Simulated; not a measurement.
**Non-collinear states of MnAu (P4/mmm)**

The source of the geometry is a structure from the Materials Project, repeated to hold the magnetic orders; atoms and cell stay fixed.

Functional, mesh and filling: PBE, 9×9×9 k mesh, Fermi–Dirac smearing of 0.03 eV. PAW means the program on its default frozen-core files. Site moments are integrated in spheres about the atoms.

The reference run was typed so:

```yaml
crystal:
  lattice:
    - [3.188725, -3.188725, 0.0]
    - [3.188725, 3.188725, 0.0]
    - [3.188725, 0.0, 3.309863]
  atoms:
    - { symbol: Mn, position: [0.75, 0.25, 0.5], spin: 4.0, spin_axis: [0.0, 0.0, 1.0] }
    - { symbol: Mn, position: [0.25, 0.75, 0.5], spin: 4.0, spin_axis: [0.0, 0.0, 1.0] }
    - { symbol: Au, position: [0.0, 0.0, 0.0] }
    - { symbol: Au, position: [0.5, 0.5, 0.0] }
magnetization:
  noncollinear: true
kpoints:
  mp_grid: { grid: [9, 9, 9] }
scf:
  occupations: { method: fermi_dirac, width: 0.03 }
  lower_state_search: "off"
hamiltonian:
  xc: pbe
  pseudopotentials: { kind: paw }
output:
  eigenvalues: false
```

Command: `dft run input.yaml --threads 2 --pin off --max-ram 6144MiB --backend cpu --events-out ev --progress --plain --runs-dir out`

The input for «Mn2 tilted by 50° from z and held» by PAW differs from it in these lines, output keys apart:

```diff
-    - { symbol: Mn, position: [0.25, 0.75, 0.5], spin: 4.0, spin_axis: [0.0, 0.0, 1.0] }
+    - { symbol: Mn, position: [0.25, 0.75, 0.5], spin: 4.0, spin_axis: [0.76604444, 0.0, 0.64278761] }
+  spin_locking: { lock_directions: true }
+  max_iter: 150
```

The runs use spinors without spin–orbit coupling. In the held states a penalty keeps the direction of every atom that starts with a moment, the untilted ones along z, with sizes free, and the energy is taken at the target. Energies count from the run that starts parallel.

```
                             state  ΔF PAW (meV/atom)  largest moment, PAW (μB)  size of M, PAW (μB/cell)  directions kept
       parallel moments on spinors                0.0                      3.98                      8.33              yes
 Mn2 tilted by 20° from z and held               -1.4                      3.97                      8.17              yes
 Mn2 tilted by 50° from z and held               -7.3                      3.95                      7.46              yes
 Mn2 tilted by 90° from z and held              -20.9                      3.97                      5.88              yes
Mn2 tilted by 130° from z and held              -35.9                      3.97                      3.53              yes
Mn2 tilted by 160° from z and held              -44.2                      3.97                      1.44              yes
        start Mn1↑ Mn2↓ on spinors              -46.0                      3.97                      0.00              yes
```

Task: Fit ΔF(θ) = A(1 − cos θ) + B sin²θ to the PAW points, the reversed state at 180° included. How well does a Heisenberg model do?

Result: A = -22.9 and B = +2.0 meV/atom, with a worst miss of 0.5 meV/atom. B is small beside A, so bilinear exchange describes the turn well.

For the state «Mn2 tilted by 160° from z and held», by PAW: Site moments (μB): Mn1 (-0.01, 0.00, 3.97); Mn2 (1.35, 0.00, -3.73); Au3 (0.02, 0.00, 0.00); Au4 (0.02, 0.00, 0.00). Cell moment 1.44 μB.

The runs typed with the search for lower states off end where their start leads. Spin–orbit coupling is left out although heavy atoms are present. None of this fixes the real material's magnetic order: only patterns that fit the cell were computed, at zero temperature, with a functional that can overstate moments.

Timing: 7 timed runs behind this (inputs of 4 atoms) needed 68 s to 2 min of wall time each (median 76 s), on 2 threads of AMD EPYC 7R43 (Zen 3). The hosts were shared with other jobs. The program was a development build.
